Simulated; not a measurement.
A relaxation computed with an electronic-structure code, from input to last step.

```yaml
crystal:
  lattice:
    - [4.6379047771, 2.6776955715, -5.0742922873]
    - [0.0, -5.3553911431, -5.0742922873]
    - [-4.6379047771, 2.6776955715, -5.0742922873]
  atoms:
    - { symbol: Si, position: [0.9452931206, 0.2803875515, 0.2813622986] }
    - { symbol: Si, position: [0.9477026772, 0.9459650514, 0.5864465836] }
    - { symbol: Si, position: [0.2821353204, 0.28039325, 0.9445036048] }
    - { symbol: Si, position: [0.6092345401, 0.2836170614, 0.6084392252] }
    - { symbol: Si, position: [0.282148625, 0.9435422907, 0.2813557896] }
    - { symbol: Si, position: [0.9477399052, 0.5854809306, 0.9468917424] }
    - { symbol: Si, position: [0.2854043989, 0.607428316, 0.6084548067] }
    - { symbol: Si, position: [0.5872129567, 0.9459470789, 0.9469349049] }
    - { symbol: Si, position: [0.6092064351, 0.6074554738, 0.284625932] }
    - { symbol: Si, position: [0.894779408, 0.2211147227, 0.8938865029], spin: 0.1 }
    - { symbol: Si, position: [0.8969971849, 0.8914663392, 0.2259853586], spin: 0.1 }
    - { symbol: Si, position: [0.225388466, 0.2236582633, 0.5559582253] }
    - { symbol: Si, position: [0.5567456355, 0.2236347638, 0.2246172404] }
    - { symbol: Si, position: [0.2240189372, 0.8945272366, 0.8936860541], spin: 0.1 }
    - { symbol: Si, position: [0.8919013999, 0.5556987931, 0.5566695305] }
    - { symbol: Si, position: [0.2253674417, 0.5549875439, 0.2246353387] }
    - { symbol: Si, position: [0.5574493241, 0.8901328256, 0.5566951654] }
    - { symbol: Si, position: [0.5574663065, 0.5557113585, 0.8911082565] }
    - { symbol: C, position: [0.8214289012, 0.1570158537, 0.157411443], spin: 0.1 }
    - { symbol: C, position: [0.8195159229, 0.8177785156, 0.4850537037] }
    - { symbol: C, position: [0.16166327, 0.1565961447, 0.8214931766], spin: 0.1 }
    - { symbol: C, position: [0.4874031518, 0.1536334803, 0.4866141323] }
    - { symbol: C, position: [0.1619020717, 0.817515301, 0.1601022142], spin: 0.1 }
    - { symbol: C, position: [0.8195295117, 0.4840542024, 0.8187547338] }
    - { symbol: C, position: [0.1553927776, 0.4856508153, 0.486627149] }
    - { symbol: C, position: [0.4857830856, 0.8177770929, 0.8187616766] }
    - { symbol: C, position: [0.4873941529, 0.4856450893, 0.1546151753] }
    - { symbol: C, position: [0.1019278584, 0.4266520883, 0.1011485732] }
    - { symbol: C, position: [0.1019364418, 0.1001877778, 0.4276108408] }
    - { symbol: C, position: [0.4337188751, 0.4319233213, 0.7657281396] }
    - { symbol: C, position: [0.7664994896, 0.4319239199, 0.4329151392] }
    - { symbol: C, position: [0.4283988467, 0.1001845799, 0.1011515748] }
    - { symbol: C, position: [0.1061701934, 0.7575635473, 0.7596353378], spin: 0.1 }
    - { symbol: C, position: [0.4336833494, 0.7647441093, 0.4329188699] }
    - { symbol: C, position: [0.7598829263, 0.1024596242, 0.7615092729], spin: 0.1 }
    - { symbol: C, position: [0.7639924715, 0.7573037239, 0.1030250147], spin: 0.1 }
    - { symbol: Si, position: [0.901408741, 0.8996735322, 0.8993117708], spin: 0.1 }
  host:
    lattice:
      - [3.0919365181, 0.0, 0.0]
      - [-1.545968259, 2.6776955715, 0.0]
      - [0.0, 0.0, 5.0742922873]
    atoms:
      - { symbol: Si, position: [0.3333333333, 0.6666666667, 0.4995817071] }
      - { symbol: Si, position: [0.6666666667, 0.3333333333, 0.9995817071] }
      - { symbol: C, position: [0.3333333333, 0.6666666667, 0.8754182929] }
      - { symbol: C, position: [0.6666666667, 0.3333333333, 0.3754182929] }
total_charge: 1
basis:
  ecutwfc: 420
  xc_grid: 2
kpoints:
  mp_grid: { grid: [2, 2, 2], shift: [0.5, 0.5, 0.5] }
hamiltonian:
  xc: pbe
scf:
  occupations: { method: gaussian, width: 0.01 }
output:
  forces: true
  stress: false
  eigenvalues: true
  populations: true
  charged_corrections:
    defect_position: [0.94444444, 0.94444444, 0.94444444]
    epsilon: [[10.2149, 0.0, 0.0], [0.0, 10.2149, 0.0], [0.0, 0.0, 11.3839]]
magnetization:
  spin_polarized: true
relax:
  adjacent_minimum: "off"
  f_tol: 0.025
  max_steps: 45
```

```bash
dft run input.yaml --threads 4 --pin off --max-ram 10240MiB --backend cpu --events-out ev --progress --plain --runs-dir out
```

All numbers below come from DFT PBE, scalar-relativistic, plane waves, PAW.

The cell holds a point defect: Si interstitial, charge +1.

Of 5 frames 4 are shown, positions in Å and forces in eV/Å; the SCF threshold varies from step to step.

```xyz
37
Lattice="4.6379 2.6777 -5.0743 0.0000 -5.3554 -5.0743 -4.6379 2.6777 -5.0743" Properties=species:S:1:pos:R:3:forces:R:3 pbc="T T T" step=1 free_energy_over_end_meV_per_atom=4.50
Si    3.0792    1.7830   -7.6472    0.1647    0.0321    0.1381
Si    1.6755   -0.9580  -12.5848    0.7441   -0.3653    0.3559
Si   -3.0720    1.7830   -7.6471   -0.1051    0.0806   -0.1085
Si    0.0037    1.7417   -7.6180   -0.0405   -0.1563    0.2925
Si    0.0037   -3.5441   -7.6472    0.0437   -0.0837   -0.0900
Si    0.0039    1.9378  -12.5848    0.0567    0.8989    0.3706
Si   -1.4983   -0.8595   -7.6180    0.2400    0.1497    0.3271
Si   -1.6684   -0.9579  -12.5847   -0.7540   -0.3518    0.3370
Si    1.5054   -0.8598   -7.6180   -0.0617    0.0521    0.2862
Si    0.0041    3.6053  -10.1982    0.1210    0.1543   -0.5322
Si    3.1121   -1.7671  -10.2219    0.4342   -0.4257   -0.0036
Si   -1.5332    0.8944   -5.0997   -0.2451    0.1762   -0.2199
Si    1.5404    0.8946   -5.0997    0.2769    0.1618   -0.1405
Si   -3.1059   -1.7977  -10.2107   -0.3305    0.2331   -0.1701
Si    1.5548    0.9028  -10.1702    0.0699    0.1289   -0.0168
Si    0.0034   -1.7672   -5.0996    0.0425   -0.0775   -0.1079
Si    0.0035   -1.7837  -10.1703   -0.0309   -0.1340    0.0152
Si   -1.5474    0.9028  -10.1703   -0.1020    0.0603    0.0033
C     3.0796    1.7802   -5.7637   -0.5015   -0.0335    0.2485
C     1.5512   -0.8863  -10.7694   -0.1438    0.1014    0.0379
C    -3.0602    1.7940   -5.7834    0.3147   -0.6248    0.6363
C     0.0037    1.7854   -5.7220    0.0344    0.0628    0.0003
C     0.0083   -3.5159   -5.7823   -0.0198   -0.0006    0.5796
C     0.0036    1.7945  -10.7694    0.0337    0.0198    0.1569
C    -1.5362   -0.8817   -5.7221   -0.0665    0.0033    0.0270
C    -1.5443   -0.8863  -10.7693    0.0749    0.0322    0.0700
C     1.5434   -0.8817   -5.7220    0.0669   -0.0012   -0.0058
C     0.0036   -1.7411   -3.1954    0.0117   -0.1554   -0.0701
C    -1.5104    0.8814   -3.1955   -0.1998    0.0879   -0.0585
C    -1.5398    0.8986   -8.2781   -0.0018    0.0134   -0.0606
C     1.5471    0.8985   -8.2779    0.0029    0.0352   -0.0520
C     1.5177    0.8814   -3.1955    0.1420    0.1320   -0.0896
C    -3.0307   -1.7387   -8.2374   -0.4640   -0.3640   -0.2637
C     0.0035   -1.7750   -8.2779    0.0495   -0.0130   -0.1018
C    -0.0075    3.5251   -8.2399    0.1515    0.1442   -0.0716
C     3.0655   -1.7340   -8.2423    0.0496   -0.2752   -0.2230
Si    0.0097    0.0037  -13.7026   -0.0585    0.3018   -1.4960
37
Lattice="4.6379 2.6777 -5.0743 0.0000 -5.3554 -5.0743 -4.6379 2.6777 -5.0743" Properties=species:S:1:pos:R:3:forces:R:3 pbc="T T T" step=2 free_energy_over_end_meV_per_atom=1.43
Si    3.0838    1.7857   -7.6442    0.0040    0.0112    0.0000
Si    1.6842   -0.9603  -12.5815    0.2957   -0.1459    0.0936
Si   -3.0726    1.7855   -7.6409   -0.0065    0.0059   -0.1560
Si    0.0039    1.7462   -7.6112   -0.0023   -0.0803    0.0981
Si    0.0043   -3.5452   -7.6395    0.0012    0.0072   -0.1461
Si    0.0014    1.9490  -12.5835    0.0645    0.3708    0.1238
Si   -1.5018   -0.8615   -7.6112    0.1595    0.1033    0.1354
Si   -1.6753   -0.9653  -12.5826   -0.3008   -0.1025    0.1064
Si    1.5095   -0.8596   -7.6096   -0.0355    0.0349    0.0821
Si    0.0013    3.6071  -10.2221    0.1276   -0.0043   -0.1537
Si    3.1111   -1.7785  -10.2292    0.2149   -0.1765    0.0814
Si   -1.5270    0.8942   -5.0998   -0.1968    0.1161   -0.1014
Si    1.5393    0.8947   -5.0992    0.1667    0.0947   -0.0815
Si   -3.1094   -1.7969  -10.2254   -0.1079    0.2019    0.0054
Si    1.5565    0.9072  -10.1648    0.0448    0.0404    0.0242
Si    0.0054   -1.7659   -5.1007    0.0044   -0.0576   -0.0449
Si    0.0033   -1.7837  -10.1637   -0.0036   -0.0639    0.0274
Si   -1.5478    0.9040  -10.1645   -0.0528    0.0293    0.0235
C     3.0642    1.7753   -5.7633   -0.2143   -0.0002    0.0857
C     1.5494   -0.8832  -10.7651   -0.0921    0.0567   -0.0346
C    -3.0492    1.7800   -5.7712    0.1004   -0.3116    0.2586
C     0.0065    1.7898   -5.7182   -0.0076    0.0303   -0.0170
C     0.0025   -3.5158   -5.7688    0.0463   -0.0148    0.2182
C     0.0038    1.7929  -10.7674    0.0051    0.0462    0.0345
C    -1.5362   -0.8814   -5.7174   -0.0358   -0.0138   -0.0182
C    -1.5421   -0.8846  -10.7668    0.0077   -0.0079    0.0051
C     1.5469   -0.8812   -5.7171    0.0261   -0.0230   -0.0277
C     0.0060   -1.7370   -3.1984   -0.0107   -0.0873    0.0524
C    -1.5084    0.8827   -3.1968   -0.0818    0.0428    0.0325
C    -1.5397    0.8994   -8.2720    0.0059    0.0081   -0.0515
C     1.5487    0.9012   -8.2720    0.0005    0.0018   -0.0520
C     1.5153    0.8819   -3.1970    0.0869    0.0587    0.0307
C    -3.0407   -1.7439   -8.2509   -0.3667   -0.2889    0.0087
C     0.0055   -1.7744   -8.2715    0.0080   -0.0055   -0.0571
C    -0.0023    3.5309   -8.2556    0.0728    0.1780    0.1517
C     3.0655   -1.7428   -8.2516    0.0814   -0.2151    0.0193
Si    0.0069    0.0058  -13.7419   -0.0094    0.1611   -0.7573
37
Lattice="4.6379 2.6777 -5.0743 0.0000 -5.3554 -5.0743 -4.6379 2.6777 -5.0743" Properties=species:S:1:pos:R:3:forces:R:3 pbc="T T T" step=3 free_energy_over_end_meV_per_atom=0.06
Si    3.0827    1.7869   -7.6462   -0.0162   -0.0215   -0.0060
Si    1.6828   -0.9607  -12.5796    0.1104   -0.0500    0.0040
Si   -3.0723    1.7855   -7.6466    0.0090    0.0005   -0.0154
Si    0.0047    1.7499   -7.6079    0.0034   -0.0399    0.0009
Si    0.0049   -3.5441   -7.6464   -0.0046    0.0208   -0.0070
Si    0.0062    1.9479  -12.5793   -0.0161    0.1143    0.0192
Si   -1.5020   -0.8601   -7.6068    0.0297    0.0033   -0.0219
Si   -1.6753   -0.9608  -12.5792   -0.1010   -0.0567    0.0126
Si    1.5113   -0.8597   -7.6076   -0.0291    0.0085   -0.0106
Si    0.0073    3.5999  -10.2328   -0.0316   -0.0385   -0.0357
Si    3.1123   -1.7848  -10.2334   -0.0322    0.0140   -0.0257
Si   -1.5331    0.8980   -5.1011    0.0304   -0.0121    0.0123
Si    1.5433    0.8977   -5.1008   -0.0109   -0.0086   -0.0002
Si   -3.1059   -1.7858  -10.2317    0.0423    0.0141   -0.0443
Si    1.5601    0.9084  -10.1633   -0.0136   -0.0157    0.0539
Si    0.0052   -1.7668   -5.1001   -0.0064    0.0210   -0.0063
Si    0.0041   -1.7861  -10.1629   -0.0048    0.0100    0.0509
Si   -1.5508    0.9074  -10.1629    0.0121   -0.0082    0.0356
C     3.0564    1.7708   -5.7648    0.0183    0.0152    0.0015
C     1.5476   -0.8814  -10.7615   -0.0085    0.0100   -0.0217
C    -3.0442    1.7708   -5.7664   -0.0394    0.0196    0.0187
C     0.0053    1.7902   -5.7164   -0.0033    0.0124   -0.0246
C     0.0035   -3.5128   -5.7653    0.0093   -0.0257    0.0056
C     0.0044    1.7928  -10.7611    0.0104   -0.0196   -0.0260
C    -1.5366   -0.8803   -5.7163   -0.0131   -0.0072   -0.0122
C    -1.5408   -0.8825  -10.7613    0.0243    0.0168   -0.0188
C     1.5466   -0.8804   -5.7168    0.0108   -0.0090   -0.0072
C     0.0048   -1.7419   -3.1940    0.0033   -0.0043   -0.0178
C    -1.5109    0.8850   -3.1945   -0.0250    0.0089   -0.0113
C    -1.5384    0.9005   -8.2743   -0.0080    0.0031    0.0285
C     1.5483    0.9012   -8.2741    0.0103    0.0034    0.0232
C     1.5202    0.8839   -3.1948    0.0201    0.0101   -0.0074
C    -3.0657   -1.7639   -8.2354   -0.0595   -0.0288    0.0096
C     0.0047   -1.7728   -8.2739   -0.0012   -0.0002    0.0248
C     0.0051    3.5547   -8.2354   -0.0032    0.0774   -0.0009
C     3.0738   -1.7637   -8.2348    0.0749   -0.0314   -0.0119
Si    0.0028    0.0098  -13.8067    0.0088   -0.0063    0.0317
37
Lattice="4.6379 2.6777 -5.0743 0.0000 -5.3554 -5.0743 -4.6379 2.6777 -5.0743" Properties=species:S:1:pos:R:3:forces:R:3 pbc="T T T" step=5 free_energy_over_end_meV_per_atom=0.00
Si    3.0819    1.7859   -7.6466    0.0042    0.0085    0.0021
Si    1.6883   -0.9623  -12.5796    0.0056   -0.0053    0.0010
Si   -3.0725    1.7863   -7.6465   -0.0063   -0.0005    0.0025
Si    0.0046    1.7504   -7.6075    0.0025   -0.0037   -0.0003
Si    0.0046   -3.5437   -7.6464    0.0002   -0.0094    0.0010
Si    0.0047    1.9537  -12.5793    0.0017    0.0060   -0.0067
Si   -1.5029   -0.8612   -7.6073    0.0027    0.0065    0.0006
Si   -1.6788   -0.9628  -12.5794   -0.0060   -0.0007   -0.0037
Si    1.5128   -0.8613   -7.6075   -0.0014    0.0042   -0.0012
Si    0.0042    3.5982  -10.2335    0.0080    0.0118    0.0051
Si    3.1120   -1.7844  -10.2338    0.0159   -0.0093    0.0079
Si   -1.5331    0.8975   -5.1023    0.0019   -0.0024   -0.0034
Si    1.5422    0.8972   -5.1024    0.0007    0.0003   -0.0022
Si   -3.1034   -1.7851  -10.2333   -0.0069    0.0015    0.0006
Si    1.5591    0.9070  -10.1601    0.0050    0.0051   -0.0019
Si    0.0047   -1.7660   -5.1024   -0.0001    0.0000   -0.0003
Si    0.0046   -1.7854  -10.1602    0.0006   -0.0067   -0.0032
Si   -1.5496    0.9069  -10.1600   -0.0095    0.0021   -0.0014
C     3.0559    1.7715   -5.7654   -0.0009   -0.0011   -0.0051
C     1.5478   -0.8813  -10.7616   -0.0079    0.0035   -0.0100
C    -3.0467    1.7711   -5.7654   -0.0017    0.0000   -0.0049
C     0.0048    1.7914   -5.7173   -0.0031   -0.0005    0.0039
C     0.0045   -3.5138   -5.7653    0.0004   -0.0020   -0.0061
C     0.0046    1.7918  -10.7614   -0.0008   -0.0088   -0.0096
C    -1.5384   -0.8812   -5.7170    0.0016   -0.0017    0.0001
C    -1.5388   -0.8815  -10.7615    0.0049    0.0015   -0.0086
C     1.5478   -0.8815   -5.7172    0.0016    0.0013    0.0015
C     0.0047   -1.7394   -3.1964    0.0002   -0.0056   -0.0012
C    -1.5100    0.8839   -3.1963   -0.0034    0.0039   -0.0025
C    -1.5390    0.9006   -8.2719    0.0102   -0.0045   -0.0005
C     1.5483    0.9005   -8.2721   -0.0091   -0.0049    0.0025
C     1.5192    0.8840   -3.1964    0.0057    0.0044   -0.0025
C    -3.0690   -1.7646   -8.2344    0.0026   -0.0052    0.0113
C     0.0049   -1.7729   -8.2721   -0.0019    0.0087    0.0017
C     0.0044    3.5586   -8.2347    0.0020   -0.0034    0.0132
C     3.0791   -1.7651   -8.2353   -0.0138    0.0034    0.0220
Si    0.0050    0.0093  -13.8067   -0.0053    0.0030   -0.0022
```

Time: 77 s on 4 threads of Intel(R) Xeon(R) Platinum 8259CL CPU @ 2.50GHz (Skylake/Cascade Lake) (shared host), peak memory 1.2 GiB.